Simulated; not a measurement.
What a change of settings does to a run on CaHCl

The cell comes from COD entry 9009165, which wasn't checked; take it as a given geometry.

First run: DFT, PBE, all-electron PAW with datasets made for the crystal, scalar-relativistic.

Command: `dft run input.yaml --threads 2 --pin off --max-ram 6144MiB --backend cpu --events-out ev --progress --plain --runs-dir out` The run took 14 s on 2 threads of Arm Neoverse V1, on a shared host.

```yaml
crystal:
  lattice:
    - [3.851, 0.0, 0.0]
    - [0.0, 3.851, 0.0]
    - [0.0, 0.0, 6.861]
  atoms:
    - { symbol: Ca, position: [0.0, 0.5, 0.146] }
    - { symbol: Ca, position: [0.5, 0.0, 0.854] }
    - { symbol: H, position: [0.0, 0.0, 0.0] }
    - { symbol: H, position: [0.5, 0.5, 0.0] }
    - { symbol: Cl, position: [0.0, 0.5, 0.695] }
    - { symbol: Cl, position: [0.5, 0.0, 0.305] }
kpoints:
  mp_grid: { grid: [7, 7, 4] }
  band_path:
    path:
      - [0.0, 0.0, 0.0]
      - [0.0, 0.5, 0.0]
      - [0.5, 0.5, 0.0]
      - [0.0, 0.0, 0.0]
      - [0.0, 0.0, 0.5]
      - [0.0, 0.5, 0.5]
      - [0.5, 0.5, 0.5]
      - [0.0, 0.0, 0.5]
      - [0.0, 0.5, 0.0]
    npoints: 8
scf:
  occupations: { method: fermi_dirac, width: 0.02 }
hamiltonian:
  xc: pbe
  pseudopotentials: { kind: all_electron, datasets: crystal }
output:
  forces: true
  stress: true
  eigenvalues: true
  efg: { contact_densities: true }
```

Result: converged; pressure 4.01 GPa; largest force 1.143 eV/Å; gap on the k mesh 4.34 eV (the mesh can miss the band edges); 9 SCF iterations.

The input is then changed:

```diff
@@ -27,6 +27,8 @@
 scf:
   occupations: { method: fermi_dirac, width: 0.02 }
+  lower_state_search: light
+  mixing: { preconditioner: ldos }
 hamiltonian:
-  xc: pbe
+  xc: rpbe
   pseudopotentials: { kind: all_electron, datasets: crystal }
 output:
```

(1) Predict the outcome of the changed run.

Results:

(1) It converged; pressure 6.38 GPa; largest force 1.168 eV/Å; gap on the k mesh 4.47 eV (the mesh can miss the band edges); 11 SCF iterations.
